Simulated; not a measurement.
**AlIr under changes of volume**

One of the cells (13.427 Å³/atom); the others are scaled copies at fixed shape and fractional positions:

```
Ir Al
1.0
     2.99455    0.00000    0.00000
     0.00000    2.99455    0.00000
     0.00000    0.00000    2.99455
Ir Al
1 1
Direct
  0.50000 0.50000 0.50000
  0.00000 0.00000 0.00000
```

The cell comes from a database or a generator and needn't be the stable form of this composition.

* Program: an electronic-structure code
* Functional: HSE06
* Potentials or basis: built-in PAW
* Cutoff: 420 eV (not typed: the program's choice for these potentials)
* k mesh: 6 × 6 × 6
* Occupations: fermi-dirac, width 0.05 eV
* Spin: no spin polarisation

| volume (Å³/atom) | energy over the lowest point (meV/atom) | pressure (GPa) |
| --- | --- | --- |
| 12.621 | 31.94 | 15.6 |
| 12.890 | 11.35 | 9.1 |
| 13.158 | 1.07 | 3.3 |
| 13.427 | 0.00 | -1.9 |
| 13.695 | 7.22 | -6.6 |
| 13.964 | 21.87 | -10.8 |
| 14.232 | ? | ? |

Problem. What does the run at 14.232 Å³/atom give?

Solution. Energy over the lowest point 43.14 meV/atom; pressure -14.5 GPa.

Worked out: A Birch-Murnaghan fit of order 3 (a polynomial in V^(-2/3)) to the other rows has its minimum at 13.32 Å³/atom with B0 = V·E''(V) = 255 GPa and B' = 4.4. It gives 43.15 meV/atom at 14.232 Å³/atom, against the run's 43.14, and -dE/dV = -14.6 GPa, against -14.5.

Energies are extrapolated to zero smearing.

Caveats: the PAW data sets come from PBE, with cores solved anew for the run's functional, which leaves a small shift of forces and pressure; the thresholds are loose for stress.

Run times: 7 timed runs behind this (HSE06 single point; inputs of 2 atoms) took 13 to 19 s of wall time each (median 16 s), on one NVIDIA H100 GPU, with 2 threads of AMD EPYC 7R13 (Zen 3). The hosts were shared, so the times are rough. The program was a development build.
